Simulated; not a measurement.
LuH₂, DFT, PBE, PAW with the program's default frozen-core files, scalar-relativistic, run on 1 thread of AMD EPYC 9R45 96-Core Processor (Zen 5) on a shared host.

The cell is COD entry 9009021, as deposited and not checked against the literature; nothing was relaxed.

Command: `dft run input.yaml --threads 1 --pin off --max-ram 4096MiB --backend cpu --events-out ev --progress --plain --runs-dir out`

```yaml
crystal:
  lattice:
    - [0.0, 2.5165, 2.5165]
    - [2.5165, 0.0, 2.5165]
    - [2.5165, 2.5165, 0.0]
  atoms:
    - { symbol: Lu, position: [0.0, 0.0, 0.0] }
    - { symbol: H, position: [0.25, 0.25, 0.25] }
    - { symbol: H, position: [0.75, 0.75, 0.75] }
kpoints:
  mp_grid: { grid: [8, 8, 8] }
  band_path:
    path:
      - [0.0, 0.0, 0.0]
      - [0.5, 0.0, 0.5]
      - [0.625, 0.25, 0.625]
      - [0.375, 0.375, 0.75]
      - [0.0, 0.0, 0.0]
      - [0.5, 0.5, 0.5]
      - [0.5, 0.25, 0.75]
      - [0.5, 0.0, 0.5]
    npoints: 14
scf:
  occupations: { method: fermi_dirac, width: 0.02 }
hamiltonian:
  xc: pbe
  pseudopotentials: { kind: paw }
output:
  forces: true
  stress: true
  eigenvalues: true
  efg: { contact_densities: true }
  populations: true
  bader: true
  dos: { projected: true, de: 0.2, e_range: [-14, 8] }
  write_density: true
  write_potential: true
  elf: true
  volumetric_format: npy
```

Problem. How large is the problem that the program sets up?

Solution. 29 irreducible k-points, 609 plane waves at Γ, 18 bands.

Problem. Estimate the wall time and the peak memory.

Solution. 11 s of wall time for 6 SCF iterations, with a peak of 0.42 GiB. Times on shared machines scatter by tens of per cent.

Problem. And the same cell and mesh by LAPW (all electrons), asked for forces, stress, eigenvalues, fatbands, populations, dos and the same band path, on the same hardware?

Solution. 5.6 s, peak memory 0.32 GiB.

Problem. And the same cell and mesh by all-electron PAW (datasets made for this crystal), asked for forces, stress, eigenvalues, efg and the same band path, on the same hardware?

Solution. 4.6 s, peak memory 0.5 GiB.
